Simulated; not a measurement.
Crystal: O.

```xyz
2
Lattice="2.8514 -1.6624 0.0000 2.8514 1.6624 0.0000 -2.3945 0.0000 3.6471" Properties=species:S:1:pos:R:3 pbc="T T T"
O     3.5357    0.0000    3.0797
O    -0.2274    0.0000    0.5674
```

* Program: an electronic-structure code
* Task: relaxation of cell and atoms
* Functional: LDA
* Potentials or basis: built-in PAW
* Cutoff: 420 eV (not typed: the program's choice for these potentials)
* k mesh: 10 × 10 × 7
* Occupations: fermi-dirac, width 0.05 eV
* Spin: no spin polarisation

At the start: volume 17.29 Å³/atom.

Task: Where does the relaxation end?

Result: It ends after 39 steps and the volume is 9.35 Å³/atom (-45.9 %); space group C2/m (No. 12, to 0.05 Å).

The path:
```csv
step,energy change (eV),largest force (eV/Å),volume (Å³)
1,0.0000,1.5132,34.58
2,-0.1778,1.5718,31.22
3,-0.3905,0.3296,27.94
4,-0.5461,1.1929,25.07
5,-0.7382,1.7154,22.58
6,-0.9345,0.7049,20.43
7,-1.0719,0.2848,18.37
8,-1.0923,0.1376,18.21
9,-1.0999,0.1625,18.93
10,-1.0972,0.0176,19.39
11,-1.0962,0.0048,19.50
12,-1.0961,0.0013,19.51
13,-1.0960,0.0114,19.52
14,-1.0960,0.0061,19.51
15,-1.0961,0.0000,19.50
16,-1.0784,0.0058,19.50
17,-1.0857,0.0012,18.98
18,-1.0857,0.0046,18.98
19,-1.0856,0.0002,18.98
20,-1.0805,0.0027,18.98
21,-1.0823,0.0017,18.83
22,-1.0827,0.0049,18.78
23,-1.0827,0.0014,18.79
24,-1.0809,0.0026,18.79
25,-1.0814,0.0004,18.74
26,-1.0809,0.0010,18.74
27,-1.0813,0.0006,18.71
28,-1.0811,0.0007,18.71
29,-1.0812,0.0016,18.70
30,-1.0811,0.0016,18.70
31,-1.0811,0.0005,18.70
32,-1.0810,0.0006,18.70
33,-1.0811,0.0011,18.70
34,-1.0810,0.0012,18.70
35,-1.0811,0.0132,18.69
36,-1.0810,0.0002,18.70
37,-1.0810,0.0005,18.70
38,-1.0811,0.0001,18.69
39,-1.0811,0.0006,18.69
```

Final structure:
```cif
data_structure
_symmetry_space_group_name_H-M 'P 1'
_symmetry_Int_Tables_number 1
_cell_length_a 2.3914
_cell_length_b 2.3914
_cell_length_c 4.0465
_cell_angle_alpha 108.204
_cell_angle_beta 108.204
_cell_angle_gamma 60.012
_cell_volume 18.69
loop_
_atom_site_label
_atom_site_type_symbol
_atom_site_fract_x
_atom_site_fract_y
_atom_site_fract_z
_atom_site_occupancy
O1 O 0.94423 0.94423 0.84175 1
O2 O 0.05577 0.05577 0.15825 1
```

Caveat: the volume moved by over 15 %; spin is off for a triplet molecule; the plane-wave basis is chosen anew once the cell has moved, so the energies of steps on either side of that aren't comparable; the pressure holds a Pulay correction of +2.0 GPa for the finite cutoff; the PAW data sets come from PBE, with cores solved anew for the run's functional, which leaves a small shift of forces and pressure.

The LDA cell relaxation behind this (2 atoms in its input) took 62 s of wall time on 2 threads of Arm Neoverse V1, with a peak memory of 0.35 GiB. The command was `dft run input.yaml --threads 2 --pin off --max-ram 5632MiB --backend cpu --events-out ev --progress --plain --runs-dir out`. The host was shared, and the program was a development build.
